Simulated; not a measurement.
Write the native input for the program that does the following.

- Task: relaxation of cell and atoms
- Functional: PBEsol
- Potentials or basis: built-in PAW
- Cutoff: 420 eV (not typed: the program's choice for these potentials)
- k mesh: 9 × 9 × 9
- Occupations: fermi-dirac, width 0.05 eV
- Spin: no spin polarisation

The system is LuSi2Rh2.

```xyz
5
Lattice="-2.0025 2.0025 4.9150 2.0025 -2.0025 4.9150 2.0025 2.0025 -4.9150" Properties=species:S:1:pos:R:3 pbc="T T T"
Lu    0.0000    0.0000    0.0000
Rh    2.0025    0.0000    2.4575
Rh    0.0000    2.0025    2.4575
Si    0.0000    0.0000    6.2715
Si    0.0000    0.0000    3.5585
```

These files were run (other wordings do the same):

input.yaml

```yaml
crystal:
  lattice:
    - [-2.0025, 2.0025, 4.915]
    - [2.0025, -2.0025, 4.915]
    - [2.0025, 2.0025, -4.915]
  atoms:
    - { symbol: Lu, position: [0.0, 0.0, 0.0] }
    - { symbol: Rh, position: [0.25, 0.75, 0.5] }
    - { symbol: Rh, position: [0.75, 0.25, 0.5] }
    - { symbol: Si, position: [0.638, 0.638, 0.0] }
    - { symbol: Si, position: [0.362, 0.362, 0.0] }
hamiltonian:
  xc: pbesol
  pseudopotentials: { kind: paw }
kpoints:
  mp_grid: { grid: [9, 9, 9] }
scf:
  occupations: { method: fermi_dirac, width: 0.05 }
output:
  forces: true
  stress: true
  eigenvalues: true
relax:
  f_tol: 0.01
  max_steps: 40
  cell: { stress_tol: 0.05 }
```

Potentials or basis: built-in PAW.

Run with:

```sh
$ dft run input.yaml --threads 2 --pin off --max-ram 5632MiB --backend cpu --events-out ev --progress --plain --runs-dir out
```

It gave:

| Property | Result |
| --- | --- |
| Relaxed volume | 15.60 Å³/atom |
| Relaxed cell | a = 5.664 Å, b = 5.664 Å, c = 5.664 Å, α = 138.82°, β = 138.82°, γ = 59.65° |
| Space group after relaxing (to 0.05 Å) | I4/mmm (No. 139) |
| Energy gained by relaxing | 117.8 meV/atom |
| Ionic steps | 7 |
| Pressure after relaxing | 0.0 GPa |
| Band gap on the k mesh | none (metal or under the smearing width) |

Caveat: the plane-wave basis is chosen anew once the cell has moved, so the energies of steps on either side of that aren't comparable; the PAW data sets come from PBE, with cores solved anew for the run's functional, which leaves a small shift of forces and pressure.

Wall time 78 s on 2 threads of AMD EPYC 7R43 64-Core Processor (Zen 3), with other jobs on the host, peak memory 0.57 GiB.
